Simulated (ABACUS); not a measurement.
# HfH2 (I4/mmm) in ABACUS: notebook

The runs below take HfH2 through equation of state, with PBE.

Everything below comes from runs of ABACUS 3.10.1. Logs are shortened: lines on timing, memory, paths and dates and some standing lists are left out, and cuts for length are marked.

## 1. The structure

Symmetry: I4/mmm, No. 139, tetragonal system. The conventional cell has a = 3.478 Å, b = 3.478 Å, c = 4.361 Å, α = 90.00°, β = 90.00°, γ = 90.00°. Hf (site symmetry 4/mmm) is surrounded by 8 H at 2.05 Å. H (site symmetry -4m2) is surrounded by 4 Hf at 2.05 Å and 2 H at 2.18 Å.

## 2. Equation of state, PBE, 8.26 Å³/atom (volume scaled by 0.94)

File INPUT:

```
INPUT_PARAMETERS
suffix              HfH2
calculation         scf
basis_type          lcao
pseudo_dir          ./
orbital_dir         ./
symmetry            1
dft_functional      pbe
ecutwfc             100
pseudo_rcut         10
nspin               1
nbands              11
ks_solver           genelpa
smearing_method     fd
smearing_sigma      0.00367493
scf_thr             1e-07
scf_nmax            100
mixing_type         broyden
mixing_beta         0.7
cal_force           1
cal_stress          1
out_mul             1
```

File STRU:

```
ATOMIC_SPECIES
Hf 178.4900 Hf.upf
H 1.0080 H.upf

NUMERICAL_ORBITAL
Hf_confined-atom_8au_3s2p2d1f.orb
H_confined-atom_6au_2s1p.orb

LATTICE_CONSTANT
1.8897261246

LATTICE_VECTORS
-1.7035002431 1.7035002431 2.1359875101
1.7035002431 -1.7035002431 2.1359875101
1.7035002431 1.7035002431 -2.1359875101

ATOMIC_POSITIONS
Direct

Hf
0.0
1
0.0000000000 0.0000000000 0.0000000000 1 1 1

H
0.0
2
0.2500000000 0.7500000000 0.5000000000 1 1 1
0.7500000000 0.2500000000 0.5000000000 1 1 1
```

File KPT:

```
K_POINTS
0
Gamma
11 11 11 0 0 0
```

Potentials or basis: PseudoDojo NC SR 0.4.1 PBE standard, DZP LCAO (the cutoffs set its grid).

The run is started by

```
$ OMP_NUM_THREADS=1 mpirun -np 4 abacus > log
```

running log:

```text
ABACUS v3.10.1

               Atomic-orbital Based Ab-initio Computation at UStc

 ------------------------------------------------------------------------------------

 READING GENERAL INFORMATION
                           global_out_dir = OUT.HfH2/
                           global_in_card = INPUT
                               pseudo_dir = ./
                              orbital_dir = ./
                                    DSIZE = 4
                                    GSIZE = 1
[... 5 lines left out ...]

 READING ATOM TYPE 1
                               atom label = Hf
                      L=0, number of zeta = 3
                      L=1, number of zeta = 2
                      L=2, number of zeta = 2
                      L=3, number of zeta = 1
             number of atom for this type = 1

 READING ATOM TYPE 2
                               atom label = H
                      L=0, number of zeta = 2
                      L=1, number of zeta = 1
             number of atom for this type = 2

                        TOTAL ATOM NUMBER = 3
DIRECT COORDINATES
    atom                   x                   y                   z     mag                  vx                  vy                  vz
taud_Hf1            0.0000000000        0.0000000000        0.0000000000  0.0000        0.0000000000        0.0000000000        0.0000000000
taud_H1            0.2500000000        0.7500000000        0.5000000000  0.0000        0.0000000000        0.0000000000        0.0000000000
taud_H2            0.7500000000        0.2500000000        0.5000000000  0.0000        0.0000000000        0.0000000000        0.0000000000

                          Volume (Bohr^3) = 167.317
                             Volume (A^3) = 24.7938

 Lattice vectors: (Cartesian coordinate: in unit of a_0)
              -1.7035             +1.7035            +2.13599
              +1.7035             -1.7035            +2.13599
              +1.7035             +1.7035            -2.13599
 Reciprocal vectors: (Cartesian coordinate: in unit of 2 pi/a_0)
                   +0           +0.293513           +0.234084
            +0.293513                  +0           +0.234084
            +0.293513           +0.293513                  +0
 The esolver type has been set to : ksdft_lcao

                PAO radial cut off (Bohr) = 10

 Read in pseudopotential file is Hf.upf
                     pseudopotential type = NC
          exchange-correlation functional = PBE
                 nonlocal core correction = 1
                        valence electrons = 12
                                     lmax = 3
                           number of zeta = 4
                     number of projectors = 8
                           L of projector = 0
                           L of projector = 0
                           L of projector = 1
                           L of projector = 1
                           L of projector = 2
                           L of projector = 2
                           L of projector = 3
                           L of projector = 3
                PAO radial cut off (Bohr) = 10
[... 199 lines left out ...]
                dimension of extened grid = [ 35, 35, 39 ]
                            UnitCellTotal = 125
              Atom number in sub-FFT-grid = 3
    Local orbitals number in sub-FFT-grid = 36
                                ParaV.nnr = 42624
                                 init_chg = atomic

 LCAO ALGORITHM --------------- ION=   1  ELEC=   1--------------------------------

 Density error is 0.0838908144009
----------------------------------------------------------
     Energy           Rydberg                 eV
----------------------------------------------------------
 E_KohnSham     -115.2386527251      -1567.9023069050
 E_Harris       -116.3072440433      -1582.4412376655
 E_Fermi        1.1059226819         15.0468500207
----------------------------------------------------------
[... 69 lines left out ...]
 Density error is 2.78219843698e-08
----------------------------------------------------------
     Energy           Rydberg                 eV
----------------------------------------------------------
 E_KohnSham     -115.2537777012      -1568.1080927623
 E_KS(sigma->0) -115.2536080208      -1568.1057841418
 E_Harris       -115.2537774015      -1568.1080886842
 E_band         -9.9693149960        -135.6394891022
 E_one_elec     -18.1558367039       -247.0228311310
 E_Hartree      14.2764935771        194.2416601091
 E_xc           -30.1436504693       -410.1254049025
 E_Ewald        -81.2304447443       -1105.1968995970
 E_entropy(-TS) -0.0003393608        -0.0046172409
 E_descf        0.0000000000         0.0000000000
 E_exx          0.0000000000         0.0000000000
 E_Fermi        1.0890343159         14.8170720132
----------------------------------------------------------

 charge density convergence is achieved
 final etot is -1568.1080928 eV
 EFERMI = 14.817072013 eV

 STATE ENERGY(eV) AND OCCUPATIONS    NSPIN == 1
 1/126 kpoint (Cartesian) = 0.0000 0.0000 0.0000 (722 pws)
       1       -47.6037     0.00150263
       2       -16.0353     0.00150263
       3       -16.0353     0.00150263
       4       -15.9729     0.00150263
       5        3.14216     0.00150263
       6        13.4132     0.00150263
       7        14.2910     0.00150259
       8        14.2910     0.00150259
       9        15.1596    1.59063e-06
      10        16.8320    4.73662e-21
      11        18.2673    1.61625e-33
[... 53 lines left out ...]
 6/126 kpoint (Cartesian) = 0.13342 0.0000 -0.10640 (708 pws)
       1       -47.5594      0.0120210
       2       -16.7047      0.0120210
       3       -16.1718      0.0120210
       4       -16.0346      0.0120210
       5        5.99493      0.0120210
       6        9.47830      0.0120210
       7        13.9342      0.0120210
       8        15.4142    7.82315e-08
       9        18.8082    2.59120e-37
      10        19.5185    1.75448e-43
      11        19.8019    6.05466e-46

[... levels at 120 further k points ...]

 correction force for each atom along direction 1 is 7.66415e-15
 correction force for each atom along direction 2 is -5.99847e-15
 correction force for each atom along direction 3 is -5.59680e-15
------------------------------------------------------------------------------------------
 TOTAL-FORCE (eV/Angstrom)
------------------------------------------------------------------------------------------
                       Hf1         0.0000000000         0.0000000000         0.0000000000
                        H1         0.0000000000         0.0000000000         0.0000000000
                        H2         0.0000000000         0.0000000000         0.0000000000
------------------------------------------------------------------------------------------

----------------------------------------------------------------
 TOTAL-STRESS (KBAR)
----------------------------------------------------------------
       109.2082808134         0.0000000000         0.0000000000
         0.0000000000       109.2082808134        -0.0000000000
        -0.0000000000         0.0000000000        91.9459895500
----------------------------------------------------------------
 TOTAL-PRESSURE: 103.454184 KBAR

 --------------------------------------------
 !FINAL_ETOT_IS -1568.1080927622774652 eV
 --------------------------------------------
```

stdout:

```text
ABACUS v3.10.1

               Atomic-orbital Based Ab-initio Computation at UStc

%%%%%%%%%%%%%%%%%%%%%%%%%%%%%%%%%%%%%%%%%%%%%%%%%%%%%%%%%%%%%%%%%%%%%%%%%%%%%%%%%%%%%%%%%%%%%%%%%%%%%%%%%
 Warning: the number of valence electrons in pseudopotential > 4 for Hf: [Xe] 4f14 5d2 6s2
[... 34 lines left out ...]
 TOTAL-STRESS (KBAR)
----------------------------------------------------------------
       109.2082808134         0.0000000000         0.0000000000
         0.0000000000       109.2082808134        -0.0000000000
        -0.0000000000         0.0000000000        91.9459895500
----------------------------------------------------------------
 TOTAL-PRESSURE: 103.454184 KBAR
```

It took 23 s on 4 MPI ranks of Intel Xeon at 2.50GHz (Skylake/Cascade Lake), shared host; peak memory 0.48 GiB.

What came out:

| Quantity | Value |
| --- | --- |
| Free energy | -1568.1081 eV |
| Pressure | 10.3 GPa |
| Band gap on the k mesh | none (metal or under the smearing width) |
| Mulliken charges | Hf +1.13; H -0.56 e |

Caveat: the atomic orbitals were generated for these runs and aren't a published set; Mulliken charges move with the basis; the basis of atomic orbitals isn't converged, which shifts pressures, moduli and gaps.

## 3. Equation of state, PBE, 8.44 Å³/atom (volume scaled by 0.96)

INPUT is that of step 2.

STRU, as its differences from that of step 2:

```diff
@@ -12,5 +12,5 @@
 LATTICE_VECTORS
--1.7035002431 1.7035002431 2.1359875101
-1.7035002431 -1.7035002431 2.1359875101
-1.7035002431 1.7035002431 -2.1359875101
+-1.7154971189 1.7154971189 2.1510301712
+1.7154971189 -1.7154971189 2.1510301712
+1.7154971189 1.7154971189 -2.1510301712
```

KPT is that of step 2.

Potentials or basis: PseudoDojo NC SR 0.4.1 PBE standard, DZP LCAO (the cutoffs set its grid).

The run is started by

```
$ OMP_NUM_THREADS=1 mpirun -np 4 abacus > log
```

It took 23 s on 4 MPI ranks of Intel Xeon at 2.50GHz (Skylake/Cascade Lake), shared host; peak memory 0.48 GiB.

The run converged. Its results:

| Item | Value |
| --- | --- |
| Free energy | -1568.1359 eV |
| Pressure | 6.6 GPa |
| Band gap on the k mesh | none (metal or under the smearing width) |
| Mulliken charges | Hf +1.12; H -0.56 e |

Caveat: the atomic orbitals were generated for these runs and aren't a published set; Mulliken charges move with the basis; the basis of atomic orbitals isn't converged, which shifts pressures, moduli and gaps.

## 4. Equation of state, PBE, 8.62 Å³/atom (volume scaled by 0.98)

INPUT is that of step 3.

STRU, as its differences from that of step 3:

```diff
@@ -12,5 +12,5 @@
 LATTICE_VECTORS
--1.7154971189 1.7154971189 2.1510301712
-1.7154971189 -1.7154971189 2.1510301712
-1.7154971189 1.7154971189 -2.1510301712
+-1.7273285074 1.7273285074 2.1658653309
+1.7273285074 -1.7273285074 2.1658653309
+1.7273285074 1.7273285074 -2.1658653309
```

KPT is that of step 3.

The run is started by

```
$ OMP_NUM_THREADS=1 mpirun -np 4 abacus > log
```

Run time: 21 s. Hardware: 4 MPI ranks of Intel Xeon at 2.50GHz (Skylake/Cascade Lake), shared host; peak memory 0.44 GiB.

It converged, with:

| Quantity | Value |
| --- | --- |
| Free energy | -1568.1520 eV |
| Pressure | 3.2 GPa |
| Band gap on the k mesh | none (metal or under the smearing width) |
| Mulliken charges | Hf +1.11; H -0.56 e |

Caveat: the atomic orbitals were generated for these runs and aren't a published set; Mulliken charges move with the basis; the basis of atomic orbitals isn't converged, which shifts pressures, moduli and gaps.

## 5. Equation of state, PBE, 8.79 Å³/atom

INPUT is that of step 4.

STRU, as its differences from that of step 4:

```diff
@@ -12,5 +12,5 @@
 LATTICE_VECTORS
--1.7273285074 1.7273285074 2.1658653309
-1.7273285074 -1.7273285074 2.1658653309
-1.7273285074 1.7273285074 -2.1658653309
+-1.7390000000 1.7390000000 2.1805000000
+1.7390000000 -1.7390000000 2.1805000000
+1.7390000000 1.7390000000 -2.1805000000
```

KPT is that of step 4.

The run is started by

```
$ OMP_NUM_THREADS=1 mpirun -np 4 abacus > log
```

Run time: 22 s. Hardware: 4 MPI ranks of Intel Xeon at 2.50GHz (Skylake/Cascade Lake), shared host; peak memory 0.44 GiB.

It converged, with:

| Item | Value |
| --- | --- |
| Free energy | -1568.1574 eV |
| Pressure | 0.2 GPa |
| Band gap on the k mesh | none (metal or under the smearing width) |
| Mulliken charges | Hf +1.10; H -0.55 e |

Caveat: the atomic orbitals were generated for these runs and aren't a published set; Mulliken charges move with the basis; the basis of atomic orbitals isn't converged, which shifts pressures, moduli and gaps.

## 6. Equation of state, PBE, 8.97 Å³/atom (volume scaled by 1.02)

INPUT is that of step 5.

STRU, as its differences from that of step 5:

```diff
@@ -12,5 +12,5 @@
 LATTICE_VECTORS
--1.7390000000 1.7390000000 2.1805000000
-1.7390000000 -1.7390000000 2.1805000000
-1.7390000000 1.7390000000 -2.1805000000
+-1.7505168919 1.7505168919 2.1949408182
+1.7505168919 -1.7505168919 2.1949408182
+1.7505168919 1.7505168919 -2.1949408182
```

KPT is that of step 5.

Potentials or basis: PseudoDojo NC SR 0.4.1 PBE standard, DZP LCAO (the cutoffs set its grid).

The run is started by

```
$ OMP_NUM_THREADS=1 mpirun -np 4 abacus > log
```

Wall time 22 s (4 MPI ranks of Intel Xeon at 2.50GHz (Skylake/Cascade Lake), shared host); peak memory 0.44 GiB.

It converged, with:

```
Free energy            : -1568.1533 eV
Pressure               : -2.6 GPa
Band gap on the k mesh : none (metal or under the smearing width)
Mulliken charges       : Hf +1.09; H -0.55 e
```

Caveat: the atomic orbitals were generated for these runs and aren't a published set; Mulliken charges move with the basis; the basis of atomic orbitals isn't converged, which shifts pressures, moduli and gaps.

## 7. Equation of state, PBE, 9.14 Å³/atom (volume scaled by 1.04)

INPUT is that of step 6.

STRU, as its differences from that of step 6:

```diff
@@ -12,5 +12,5 @@
 LATTICE_VECTORS
--1.7505168919 1.7505168919 2.1949408182
-1.7505168919 -1.7505168919 2.1949408182
-1.7505168919 1.7505168919 -2.1949408182
+-1.7618842032 1.7618842032 2.2091940800
+1.7618842032 -1.7618842032 2.2091940800
+1.7618842032 1.7618842032 -2.2091940800
```

KPT is that of step 6.

The run is started by

```
$ OMP_NUM_THREADS=1 mpirun -np 4 abacus > log
```

Wall time 28 s (4 MPI ranks of Intel Xeon at 2.50GHz (Skylake/Cascade Lake), shared host); peak memory 0.44 GiB.

Results (log left out):

```
Free energy            : -1568.1404 eV
Pressure               : -5.2 GPa
Band gap on the k mesh : none (metal or under the smearing width)
Mulliken charges       : Hf +1.09; H -0.54 e
```

Caveat: the atomic orbitals were generated for these runs and aren't a published set; Mulliken charges move with the basis; the basis of atomic orbitals isn't converged, which shifts pressures, moduli and gaps.

## 8. Equation of state, PBE, 9.32 Å³/atom (volume scaled by 1.06)

INPUT is that of step 7.

STRU, as its differences from that of step 7:

```diff
@@ -12,5 +12,5 @@
 LATTICE_VECTORS
--1.7618842032 1.7618842032 2.2091940800
-1.7618842032 -1.7618842032 2.2091940800
-1.7618842032 1.7618842032 -2.2091940800
+-1.7731066982 1.7731066982 2.2232657593
+1.7731066982 -1.7731066982 2.2232657593
+1.7731066982 1.7731066982 -2.2232657593
```

KPT is that of step 7.

The run is started by

```
$ OMP_NUM_THREADS=1 mpirun -np 4 abacus > log
```

Wall time 26 s (4 MPI ranks of Intel Xeon at 2.50GHz (Skylake/Cascade Lake), shared host); peak memory 0.44 GiB.

Results (log left out):

* Free energy: -1568.1196 eV
* Pressure: -7.4 GPa
* Band gap on the k mesh: none (metal or under the smearing width)
* Mulliken charges: Hf +1.08; H -0.54 e

Caveat: the atomic orbitals were generated for these runs and aren't a published set; Mulliken charges move with the basis; the basis of atomic orbitals isn't converged, which shifts pressures, moduli and gaps.

## 9. Equation of state, PBE

Potentials or basis: PseudoDojo NC SR 0.4.1 PBE standard, DZP LCAO (the cutoffs set its grid).

This step only gathers the single runs of the series.

Results:

- Equilibrium volume: 8.80 Å³/atom
- Bulk modulus at fixed shape and positions: 145 GPa
- Pressure derivative of the bulk modulus: 3.9

Energy against volume, from the lowest point:
```
volume (Å³/atom)  energy (meV/atom)
           8.265              16.45
           8.440               7.18
           8.616               1.82
           8.792               0.00
           8.968               1.38
           9.144               5.68
           9.320              12.61
```

Caveat: the atomic orbitals were generated for these runs and aren't a published set; the cell was scaled at fixed shape and fractional positions, which overstates the stiffness of a crystal with free parameters, most of all of layers and chains; the basis of atomic orbitals isn't converged, which shifts pressures, moduli and gaps. The run has no spin-orbit coupling, so splittings on Hf are missing.
